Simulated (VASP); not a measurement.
Cu2O (Cuprite):

```
Cu O
1.0
     4.26000    0.00000    0.00000
     0.00000    4.26000    0.00000
     0.00000    0.00000    4.26000
Cu O
4 2
Direct
  0.75000 0.25000 0.75000
  0.75000 0.75000 0.25000
  0.25000 0.75000 0.75000
  0.25000 0.25000 0.25000
  0.50000 0.50000 0.50000
  0.00000 0.00000 0.00000
```

- Program: VASP 6.6.1
- Task: relaxation of cell and atoms
- Functional: vdW-DF2
- Potentials or basis: VASP PAW PBE potentials, release 64 (Cu, O)
- Cutoff: 600 eV
- k mesh: 6 × 6 × 6
- Occupations: fermi-dirac, width 0.05 eV
- Spin: no spin polarisation

At the start: pressure 13.1 GPa; volume 12.88 Å³/atom.

Problem. How do energy, volume and symmetry change on relaxing?

Solution. Over 3 steps the energy falls by 54.7 meV/atom and the volume is 14.36 Å³/atom (+11.5 %); space group Pn-3m (No. 224, to 0.05 Å).

The path:
| step | energy change (eV) | largest force (eV/Å) | pressure (GPa) | volume (Å³) |
| --- | --- | --- | --- | --- |
| 1 | 0.0000 | 0.0000 | 13.11 | 77.31 |
| 2 | -0.2900 | 0.0000 | -3.37 | 89.71 |
| 3 | -0.3283 | 0.0000 | 0.05 | 86.16 |

Final structure:
```
CELL_PARAMETERS angstrom
4.41680 0.00000 0.00000
0.00000 4.41680 0.00000
0.00000 0.00000 4.41680
ATOMIC_POSITIONS crystal
Cu 0.75000 0.25000 0.75000
Cu 0.75000 0.75000 0.25000
Cu 0.25000 0.75000 0.75000
Cu 0.25000 0.25000 0.25000
O 0.50000 0.50000 0.50000
O 0.00000 0.00000 0.00000
```

Caveat: the PAW data sets were made with another functional, which shifts forces and pressure a little; the volume moved by +11 % from the deposited cell, more than functionals usually miss.

Run time: the vdW-DF2 cell relaxation behind this (6 atoms in its input) took 6.7 min of wall time on one MPI rank of Intel Xeon Platinum 8375C (Ice Lake). The command was `mpirun -np 1 vasp_std > vasp.out`. The host was shared, so the time is rough.
